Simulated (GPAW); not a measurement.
The system is TlBr.

```
Tl Br
1.0
     3.98000    0.00000    0.00000
     0.00000    3.98000    0.00000
     0.00000    0.00000    3.98000
Tl Br
1 1
Direct
  0.00000 0.00000 0.00000
  0.50000 0.50000 0.50000
```

Program: GPAW 26.7.0. Alike in all runs: task band structure; cell as given; k mesh 6 × 6 × 6; cutoff (eV) 600; smearing fermi-dirac 0.05 eV.

Question: Order these runs on this cell by their band gap on the k mesh, lowest first.
A. level LDA; potentials or basis JTH PAW 2.0, LDA, pw; spin off; data set Br jth, Tl jth
B. level PBEsol; potentials or basis PAW data sets generated in the run's folder for this functional, pw; spin SOC, no magnetisation; spin axis theta (degrees) 0; spin axis phi (degrees) 0
C. level mBEEF; potentials or basis GPAW PAW data sets (gpaw-data 1.2.1), pw; spin SOC, no magnetisation; spin axis theta (degrees) 54.7; spin axis phi (degrees) 45

Answer: B (0.95 eV), C (1.51 eV), A (1.67 eV).

Caveats: spin-orbit coupling was added after a scalar SCF, so levels and gaps hold it while energy, forces, pressure and moments don't (some runs); this program's spin-orbit splittings come out too wide for heavy elements (some runs); the program truncates these outside data sets (some runs); spin-orbit coupling is left out, which as a rule narrows the gap of such compounds by several tenths of an eV (some runs).

A k mesh can miss the band edges.

Runs at the PBE level aren't shown here.

Wall time of the runs with 2 atoms in the input: PBEsol band structure, 44 s on one thread of Intel Xeon at 2.6 GHz (Ice Lake); LDA band structure, 54 s on one thread of Intel Xeon at 2.6 GHz (Ice Lake); mBEEF band structure, 3.3 min on one thread of Arm Neoverse V1. The times give a sense of scale, and aren't a controlled comparison. The hosts were shared, so the times are rough.
